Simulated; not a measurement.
# CdO (Monteponite) (Fm-3m): settings compared, part 2 of 2

## Step 3: Single point, PBE+D3(BJ), 12.19 Å³/atom (volume scaled by 0.94)

Contents of input.yaml:

```yaml
crystal:
  lattice:
    - [0.0, 2.3015375624, 2.3015375624]
    - [2.3015375624, 0.0, 2.3015375624]
    - [2.3015375624, 2.3015375624, 0.0]
  atoms:
    - { symbol: Cd, position: [0.0, 0.0, 0.0] }
    - { symbol: O, position: [0.5, 0.5, 0.5] }
hamiltonian:
  xc: pbe
  pseudopotentials: { kind: paw }
  dispersion: d3bj
kpoints:
  mp_grid: { grid: [10, 10, 10] }
scf:
  occupations: { method: fermi_dirac, width: 0.05 }
output:
  forces: true
  stress: true
  eigenvalues: true
  write_density: true
  write_potential: true
  elf: true
  volumetric_format: npy
```

Potentials or basis: built-in PAW.

The run is started by

```
$ dft run input.yaml --threads 2 --pin off --max-ram 5120MiB --backend cpu --events-out ev --progress --plain --runs-dir out
```

What it wrote:

```text
Warning: RAYON_NUM_THREADS=2 ignored (pool sized by the plan → 2); use --threads N
Engine: dft, aarch64-unknown-linux-gnu
Pseudopotentials: kind: paw
Pseudopotential: Cd, paw, valence charge 20, recommended cutoff 420 eV (normal), Cd.paw
Pseudopotential: O, paw, valence charge 6, recommended cutoff 420 eV (normal), O.paw
Functional definition: PBE
  parameter kappa = 0.804
  parameter beta = 0.06672455060314922
  exchange = pbe_x(kappa = kappa, mu = beta*pi^2/3)
  correlation = pbe_c(beta = beta)
Crystal: 2 atoms, lattice volume = 24.383 Å³
Basis set: ecut = 420 eV, 531 PW (Γ), exchange–correlation on 48×48×48 points (8 copies of the dense FFT grid, shifted against one another)
Bands: 17, of which v1, the nominal top of the filled ones, is band 13 counted from 1 (12 counted from 0)
Symmetry: 48 space group operations
Space group: Fm-3m (ITA 225), of the structure as read, at distance tolerance 2.9e-5 Å
k-points: 47 of 1000
Non-local potential: Cd, projectors of the file, l = 0: 3, l = 1: 2, l = 2: 2, l = 3: 1
Non-local potential: O, projectors of the file, l = 0: 2, l = 1: 2, l = 2: 1
PAW form: soft (Blöchl's): semilocal exchange-correlation on the pseudo side does not see the compensation charge
PAW one-centre angular grid: Cd, 590 points (default); XC on 64 Gauss nodes
PAW one-centre angular grid: O, 110 points (default); XC on 64 Gauss nodes
Initial density: superposition of atomic densities (neutral atoms: chi_scale 0, normalization atom), corrected by the library's trained network
Initial wavefunctions: pseudopotential atomic-orbital guess
Functional: x = pbe(κ = 0.804, μ = 0.2195149727645171), c = pbe(β = 0.06672455060314922)
SCF iter   1: F=—  HF=-8821.935852 eV  |F-HF|=—  |Δ(HF+E_count)|=         —  Δρ=1.52e-3  dr2=3.36e-4  ethr=1.77e-3  ⟨swp⟩=5.1  Hψ=3577  notcnv=0
[... 11 lines left out ...]
Harris-Foulkes:  -8821.936186 eV  (|F-HF|=3.27e-11)
Internal energy: -8821.935669 eV  (E = F + TS)
E sigma→0 (E₀):  -8821.935928 eV
Entropy (-TS):   -0.000517 eV (-0.259 meV/atom)
Fermi energy:    14.147704 eV
--- Per-component energies (eV) ---
  E_band       = -322.089624
  E_kinetic    = 682.413953
  E_local      = -2922.309189  (includes V_loc(G=0)·N_el)
  E_nonlocal   = 84.163833
  E_hartree    = 1364.719861
  E_xc         = -251.111024
  E_vxc        = -316.689242  (∫ρ·V_xc dr)
  E_paw        = -4243.410903  (= ΣΔE_a)
  E_vpaw       = -579.111008  (= ΣTr[D̂ρ^β])
  E_aug_tail   = 0.002401  (compensation charges beyond the density's cutoff)
  E_ewald      = -3535.779083
  E_disp       = -0.625518  (pairwise vdW)
  E_smearing   = -0.000517  (= −TS)
  E_closure    = -0.000000  (closes the sum)
  Σ components = -8821.936186   (vs F -8821.936186, Δ=0.00e0)
--- Forces (eV/Å), atoms counted from 1 ---
  atom   1  Cd    -0.00000000     0.00000000    -0.00000000
  atom   2  O      0.00000000    -0.00000000    -0.00000000
  max |Σ_I F_I| component: 1.38e-29 eV/Å
--- Stress (GPa, compression-positive) ---
       12.948427       0.000000       0.000000
        0.000000      12.948427      -0.000000
       -0.000000       0.000000      12.948427
  P = ⅓ Tr σ = 12.9484 GPa (129.484 kbar)
--- Band table (eV; the first three rows and the last of 47) ---
  k-point 0: bands = ["-86.4676", "-47.5628", "-47.5628", "-47.5628", "-3.8589", "7.1505", "7.1505", "7.1505", "7.4985", "7.4985", "12.3682", "12.3682", "12.3682", "13.7056", "28.5187", "31.4601", "31.4601"]
  k-point 1: bands = ["-86.4675", "-47.5650", "-47.5631", "-47.5631", "-3.7797", "7.0980", "7.1670", "7.1670", "7.4138", "7.4138", "11.5427", "12.5414", "12.5414", "14.6888", "27.6203", "30.6920", "30.6920"]
  k-point 2: bands = ["-86.4671", "-47.5706", "-47.5640", "-47.5640", "-3.5645", "6.8979", "7.0106", "7.0106", "7.4246", "7.4246", "10.6178", "12.9669", "12.9669", "16.1090", "25.5086", "29.1016", "29.1016"]
  k-point 46: bands = ["-86.4656", "-47.5798", "-47.5760", "-47.5718", "-3.0187", "6.8174", "6.9495", "7.1382", "7.9536", "8.2236", "10.3853", "10.9602", "11.9506", "20.0986", "22.9299", "23.4578", "25.5097"]
```

rho_z.tsv:

```text
# z_ang	rho[e/angstrom^3]
# format = dft-planar-average/11
# lattice	0.000000000	2.301537562	2.301537562
# lattice	2.301537562	0.000000000	2.301537562
# lattice	2.301537562	2.301537562	0.000000000
# sites	2
# site	48	0.000000000	0.000000000	0.000000000
# site	8	2.301537562	2.301537562	2.301537562
0.000000	2.274545e0
0.135619	2.169174e0
0.271239	1.884478e0
0.406858	1.500487e0
0.542478	1.112660e0
0.678097	7.983048e-1
[... 16 lines left out ...]
2.983627	1.884478e0
3.119246	2.169174e0
```

v_z.tsv:

```text
# z_ang	v_es[eV]	v_tot[eV]
# format = dft-planar-average/11
# xc	pbe
# density_cutoff_ev	1680
# datasets	Cd=:simpson_from_first_knot:soft	O=:simpson_from_first_knot:soft
# lattice	0.000000000	2.301537562	2.301537562
# lattice	2.301537562	0.000000000	2.301537562
# lattice	2.301537562	2.301537562	0.000000000
# sites	2
# site	48	0.000000000	0.000000000	0.000000000
# site	8	2.301537562	2.301537562	2.301537562
0.000000	6.858927e0	-5.980896e0
0.135619	7.036400e0	-5.737606e0
0.271239	7.525291e0	-5.054955e0
0.406858	8.261457e0	-4.026763e0
0.542478	9.145286e0	-2.817715e0
0.678097	1.014765e1	-1.525746e0
[... 16 lines left out ...]
2.983627	7.525291e0	-5.054955e0
3.119246	7.036400e0	-5.737606e0
```

Wall time 0.84 s (2 threads of Arm Neoverse V2, shared host); peak memory 0.26 GiB.

What came out:

```
Free energy            : -8821.9362 eV
Pressure               : 12.9 GPa
Band gap on the k mesh : none (metal or under the smearing width)
```

Caveat: the pressure holds a Pulay correction of +0.6 GPa for the finite cutoff; pairwise dispersion overbinds metals, which lowers pressure and volume.

## Step 4: Single point, PBE+D3(BJ), 12.45 Å³/atom (volume scaled by 0.96)

Contents of input.yaml:

```yaml
crystal:
  lattice:
    - [0.0, 2.3177461075, 2.3177461075]
    - [2.3177461075, 0.0, 2.3177461075]
    - [2.3177461075, 2.3177461075, 0.0]
  atoms:
    - { symbol: Cd, position: [0.0, 0.0, 0.0] }
    - { symbol: O, position: [0.5, 0.5, 0.5] }
hamiltonian:
  xc: pbe
  pseudopotentials: { kind: paw }
  dispersion: d3bj
kpoints:
  mp_grid: { grid: [10, 10, 10] }
scf:
  occupations: { method: fermi_dirac, width: 0.05 }
output:
  forces: true
  stress: true
  eigenvalues: true
```

The run is started by

```
$ dft run input.yaml --threads 2 --pin off --max-ram 5120MiB --backend cpu --events-out ev --progress --plain --runs-dir out
```

It took 0.7 s on 2 threads of Arm Neoverse V2, shared host; peak memory 0.27 GiB.

The run converged. Its results:

| Property | Result |
| --- | --- |
| Free energy | -8821.9716 eV |
| Pressure | 9.1 GPa |
| Band gap on the k mesh | none (metal or under the smearing width) |

Caveat: the pressure holds a Pulay correction of +0.5 GPa for the finite cutoff; pairwise dispersion overbinds metals, which lowers pressure and volume.

## Step 5: Single point, PBE+D3(BJ), 12.71 Å³/atom (volume scaled by 0.98)

input.yaml: that of step 4 with these lines changed.

```diff
@@ -2,5 +2,5 @@
   lattice:
-    - [0.0, 2.3177461075, 2.3177461075]
-    - [2.3177461075, 0.0, 2.3177461075]
-    - [2.3177461075, 2.3177461075, 0.0]
+    - [0.0, 2.3337310685, 2.3337310685]
+    - [2.3337310685, 0.0, 2.3337310685]
+    - [2.3337310685, 2.3337310685, 0.0]
   atoms:
```

The run is started by

```
$ dft run input.yaml --threads 2 --pin off --max-ram 5120MiB --backend cpu --events-out ev --progress --plain --runs-dir out
```

Wall time 0.66 s (2 threads of Arm Neoverse V2, shared host); peak memory 0.26 GiB.

Results (log left out):

| Property | Result |
| --- | --- |
| Free energy | -8821.9952 eV |
| Pressure | 5.6 GPa |
| Band gap on the k mesh | none (metal or under the smearing width) |

Caveat: the pressure holds a Pulay correction of +0.5 GPa for the finite cutoff; pairwise dispersion overbinds metals, which lowers pressure and volume.

## Step 6: Single point, PBE+D3(BJ), 12.97 Å³/atom

input.yaml: that of step 5 with these lines changed.

```diff
@@ -2,5 +2,5 @@
   lattice:
-    - [0.0, 2.3337310685, 2.3337310685]
-    - [2.3337310685, 0.0, 2.3337310685]
-    - [2.3337310685, 2.3337310685, 0.0]
+    - [0.0, 2.3495, 2.3495]
+    - [2.3495, 0.0, 2.3495]
+    - [2.3495, 2.3495, 0.0]
   atoms:
@@ -20 +20,5 @@
   eigenvalues: true
+  write_density: true
+  write_potential: true
+  elf: true
+  volumetric_format: npy
```

Potentials or basis: built-in PAW.

The run is started by

```
$ dft run input.yaml --threads 2 --pin off --max-ram 5120MiB --backend cpu --events-out ev --progress --plain --runs-dir out
```

Run time: 0.87 s. Hardware: 2 threads of Arm Neoverse V2, shared host; peak memory 0.27 GiB.

It converged, with:

- Free energy: -8822.0082 eV
- Pressure: 2.5 GPa
- Band gap on the k mesh: none (metal or under the smearing width)

Caveat: the pressure holds a Pulay correction of +0.5 GPa for the finite cutoff; pairwise dispersion overbinds metals, which lowers pressure and volume.

## Step 7: Single point, PBE+D3(BJ), 13.23 Å³/atom (volume scaled by 1.02)

input.yaml: that of step 6 with these lines changed.

```diff
@@ -2,5 +2,5 @@
   lattice:
-    - [0.0, 2.3495, 2.3495]
-    - [2.3495, 0.0, 2.3495]
-    - [2.3495, 2.3495, 0.0]
+    - [0.0, 2.3650600561, 2.3650600561]
+    - [2.3650600561, 0.0, 2.3650600561]
+    - [2.3650600561, 2.3650600561, 0.0]
   atoms:
```

The run is started by

```
$ dft run input.yaml --threads 2 --pin off --max-ram 5120MiB --backend cpu --events-out ev --progress --plain --runs-dir out
```

It took 0.84 s on 2 threads of Arm Neoverse V2, shared host; peak memory 0.28 GiB.

The run converged. Its results:

| Quantity | Value |
| --- | --- |
| Free energy | -8822.0116 eV |
| Pressure | -0.3 GPa |
| Band gap on the k mesh | none (metal or under the smearing width) |

Caveat: the pressure holds a Pulay correction of +0.5 GPa for the finite cutoff; pairwise dispersion overbinds metals, which lowers pressure and volume.

## Step 8: Single point, PBE+D3(BJ), 13.49 Å³/atom (volume scaled by 1.04)

Contents of input.yaml:

```yaml
crystal:
  lattice:
    - [0.0, 2.3804180193, 2.3804180193]
    - [2.3804180193, 0.0, 2.3804180193]
    - [2.3804180193, 2.3804180193, 0.0]
  atoms:
    - { symbol: Cd, position: [0.0, 0.0, 0.0] }
    - { symbol: O, position: [0.5, 0.5, 0.5] }
hamiltonian:
  xc: pbe
  pseudopotentials: { kind: paw }
  dispersion: d3bj
kpoints:
  mp_grid: { grid: [10, 10, 10] }
scf:
  occupations: { method: fermi_dirac, width: 0.05 }
output:
  forces: true
  stress: true
  eigenvalues: true
```

The run is started by

```
$ dft run input.yaml --threads 2 --pin off --max-ram 5120MiB --backend cpu --events-out ev --progress --plain --runs-dir out
```

Wall time 0.7 s (2 threads of Arm Neoverse V2, shared host); peak memory 0.27 GiB.

Results (log left out):

```
Free energy            : -8822.0066 eV
Pressure               : -2.8 GPa
Band gap on the k mesh : none (metal or under the smearing width)
```

Caveat: the pressure holds a Pulay correction of +0.5 GPa for the finite cutoff; pairwise dispersion overbinds metals, which lowers pressure and volume.

## Step 9: Single point, PBE+D3(BJ), 13.75 Å³/atom (volume scaled by 1.06)

input.yaml: that of step 8 with these lines changed.

```diff
@@ -2,5 +2,5 @@
   lattice:
-    - [0.0, 2.3804180193, 2.3804180193]
-    - [2.3804180193, 0.0, 2.3804180193]
-    - [2.3804180193, 2.3804180193, 0.0]
+    - [0.0, 2.3955803263, 2.3955803263]
+    - [2.3955803263, 0.0, 2.3955803263]
+    - [2.3955803263, 2.3955803263, 0.0]
   atoms:
```

Potentials or basis: built-in PAW.

The run is started by

```
$ dft run input.yaml --threads 2 --pin off --max-ram 5120MiB --backend cpu --events-out ev --progress --plain --runs-dir out
```

Wall time 0.67 s (2 threads of Arm Neoverse V2, shared host); peak memory 0.27 GiB.

It converged, with:

* Free energy: -8821.9939 eV
* Pressure: -5.0 GPa
* Band gap on the k mesh: none (metal or under the smearing width)

Caveat: the pressure holds a Pulay correction of +0.5 GPa for the finite cutoff; pairwise dispersion overbinds metals, which lowers pressure and volume.

## Step 10: Equation of state, PBE+D3(BJ)

This step only gathers the single runs of the series.

What came out:

* Equilibrium volume: 13.20 Å³/atom
* Bulk modulus: 135 GPa
* Pressure derivative of the bulk modulus: 4.7

Energy against volume, from the lowest point:
```tsv
volume (Å³/atom)	energy (meV/atom)
12.191	37.69
12.451	19.96
12.710	8.16
12.970	1.68
13.229	0.00
13.488	2.49
13.748	8.83
```
